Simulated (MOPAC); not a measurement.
# How the settings of MOPAC move a run on ZnCdS₂

Simulated with MOPAC 23.2.5. This is a test of settings. The cell began as a database structure and was relaxed with r2SCAN in plane waves (unnamed code). It may be hypothetical. All runs are without spin polarisation.

It is trigonal, P3m1 (No. 156); conventional cell a = 3.965 Å, c = 6.577 Å, 22.38 Å³ an atom. Around Zn lie 4 S at 2.33–2.40 Å; around Cd lie 4 S at 2.50–2.53 Å; around S lie 3 Zn at 2.40 Å and 1 Cd at 2.53 Å; around S lie 1 Zn at 2.33 Å and 3 Cd at 2.50 Å.

The base run uses PM7 on a cluster of 72 atoms.

```
PM7 1SCF GRADIENTS AUX(PRECISION=6) THREADS=1
crystal as a cluster of 3x3x2 conventional cells

Zn 0.000000 1 0.000000 1 6.576488 1
Cd -0.000000 1 2.289145 1 3.332316 1
S -0.000000 1 2.289145 1 5.865809 1
S 0.000000 1 0.000000 1 2.324864 1
Zn 0.000000 1 0.000000 1 13.153333 1
Cd -0.000000 1 2.289145 1 9.909161 1
S -0.000000 1 2.289145 1 12.442654 1
S 0.000000 1 0.000000 1 8.901709 1
Zn -1.982458 1 3.433718 1 6.576488 1
Cd -1.982458 1 5.722863 1 3.332316 1
S -1.982458 1 5.722863 1 5.865809 1
S -1.982458 1 3.433718 1 2.324864 1
Zn -1.982458 1 3.433718 1 13.153333 1
Cd -1.982458 1 5.722863 1 9.909161 1
S -1.982458 1 5.722863 1 12.442654 1
S -1.982458 1 3.433718 1 8.901709 1
Zn -3.964916 1 6.867436 1 6.576488 1
Cd -3.964916 1 9.156581 1 3.332316 1
S -3.964916 1 9.156581 1 5.865809 1
S -3.964916 1 6.867436 1 2.324864 1
Zn -3.964916 1 6.867436 1 13.153333 1
Cd -3.964916 1 9.156581 1 9.909161 1
[... 36 lines left out ...]
S 5.947374 1 5.722863 1 5.865809 1
S 5.947374 1 3.433718 1 2.324864 1
Zn 5.947374 1 3.433718 1 13.153333 1
Cd 5.947374 1 5.722863 1 9.909161 1
S 5.947374 1 5.722863 1 12.442654 1
S 5.947374 1 3.433718 1 8.901709 1
Zn 3.964916 1 6.867436 1 6.576488 1
Cd 3.964916 1 9.156581 1 3.332316 1
S 3.964916 1 9.156581 1 5.865809 1
S 3.964916 1 6.867436 1 2.324864 1
Zn 3.964916 1 6.867436 1 13.153333 1
Cd 3.964916 1 9.156581 1 9.909161 1
S 3.964916 1 9.156581 1 12.442654 1
S 3.964916 1 6.867436 1 8.901709 1
Tv 11.894747 1 0.000000 1 0.000000 1
Tv -5.947374 1 10.301153 1 0.000000 1
Tv 0.000000 1 0.000000 1 13.153690 1
```

Command: `mopac run.mop`. It took 7.5 s on 1 thread of Arm Neoverse V1, on a shared host, peak memory 0.061 GiB.

It converged with a gap of 5.52 eV. MOPAC's gap is a Hartree-Fock orbital gap, usually far wider than a measured one, and its energy is the heat of formation.

Each further run moved one setting: CUTOFP (reach of the lattice sums in Å); method (Hamiltonian); ITRY (limit on SCF cycles); cluster (size of the cluster in conventional cells). Changes are from the base run, which isn't itself converged in every setting; energies of another Hamiltonian, functional, basis or charge aren't compared.

```
                          setting   how it ended  gap change (eV)  energy change (meV/atom)  time (s)
                      CUTOFP = 40      converged             0.01                      -1.4       9.3
                     method = RM1        refused                –                         –      0.04
                 method = PM6-ORG        refused                –                         –      0.04
                    method = MNDO        refused                –                         –      0.04
       ITRY = 3 (poor on purpose)  not converged                –                         –       1.5
cluster = 1x1x1 (poor on purpose)        refused                –                         –      0.04
```

With method = RM1 nothing was computed: the Hamiltonian has no parameters for an element here. With method = PM6-ORG nothing was computed: the Hamiltonian has no parameters for an element here. With method = MNDO nothing was computed: the Hamiltonian has no parameters for an element here. With ITRY = 3 the cycle ended unconverged. With cluster = 1x1x1 nothing was computed: the program stopped at its input check.

The end of the log, shortened, for method = RM1:

```
  S: (RM1): G.B. ROCHA, R.O. FREIRE, A.M.SIMAS, J.J.P. STEWART, J. COMP. CHEM. 27, 1101 (2006)
 DATA ARE NOT AVAILABLE FOR ELEMENT NO. 30
 DATA ARE NOT AVAILABLE FOR ELEMENT NO. 48
          SOME ELEMENTS HAVE BEEN SPECIFIED FOR WHICH
          NO PARAMETERS ARE AVAILABLE.  CALCULATION STOPPED.
          Parameters for some elements are missing
           Empirical Formula: Zn18 Cd18 S36  =    72 atoms
 *     Error and normal termination messages reported in this calculation     *
 * Parameters for some elements are missing                                   *
 * JOB ENDED NORMALLY                                                         *
 TOTAL JOB TIME:             0.01 SECONDS
 == MOPAC DONE ==
```

